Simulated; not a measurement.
Write the native input for the program that does the following.

| Quantity | Value |
| --- | --- |
| Task | single point |
| Functional | PBE |
| Potentials or basis | all-electron LAPW, scalar-relativistic |
| Cutoff | 394 eV (chosen from the basis error) |
| Basis error allowed | 0.001 eV/atom |
| k mesh | 7 × 7 × 7 |
| Occupations | fermi-dirac, width 0.05 eV |
| Spin | no spin polarisation |

Crystal: TiPbO3.

```
CELL_PARAMETERS angstrom
3.96905 0.00000 0.00000
0.00000 3.96905 0.00000
0.00000 0.00000 3.96905
ATOMIC_POSITIONS crystal
Pb 0.00000 0.00000 0.00000
Ti 0.50000 0.50000 0.50000
O 0.00000 0.50000 0.50000
O 0.50000 0.50000 0.00000
O 0.50000 0.00000 0.50000
```

Measurements of this composition are mostly on another form, of space group No. 99.

The input as run:

input.yaml

```yaml
crystal:
  lattice:
    - [3.969049, 0.0, 0.0]
    - [0.0, 3.969049, 0.0]
    - [0.0, 0.0, 3.969049]
  atoms:
    - { symbol: Pb, position: [0.0, 0.0, 0.0] }
    - { symbol: Ti, position: [0.5, 0.5, 0.5] }
    - { symbol: O, position: [0.0, 0.5, 0.5] }
    - { symbol: O, position: [0.5, 0.5, 0.0] }
    - { symbol: O, position: [0.5, 0.0, 0.5] }
kpoints:
  mp_grid: { grid: [7, 7, 7] }
scf:
  occupations: { method: fermi_dirac, width: 0.05 }
hamiltonian:
  xc: pbe
  pseudopotentials: { kind: all_electron, lapw: { basis_error: 0.001 } }
output:
  forces: true
  stress: true
  eigenvalues: true
  populations: true
```

Potentials or basis: all-electron LAPW, scalar-relativistic.

Command:

```bash
$ dft run input.yaml --threads 4 --pin off --max-ram 12288MiB --backend cpu --events-out ev --progress --plain --runs-dir out
```

Results of the run:

```json
{
 "Pressure": "-0.3 GPa",
 "Band gap on the k mesh": "1.84 eV, indirect (least direct gap 1.84 eV)",
 "Loewdin charges": "Pb +0.95; Ti +1.33; O -0.71 e"
}
```

Caveat: spin-orbit coupling is left out, which as a rule narrows the gap of such compounds by several tenths of an eV; an odd mesh through Γ misses points on the zone boundary, where band edges often lie.

It took 39 s on 4 threads of Intel(R) Xeon(R) Processor @ 2.50GHz (Skylake/Cascade Lake), on a shared host, peak memory 0.58 GiB.
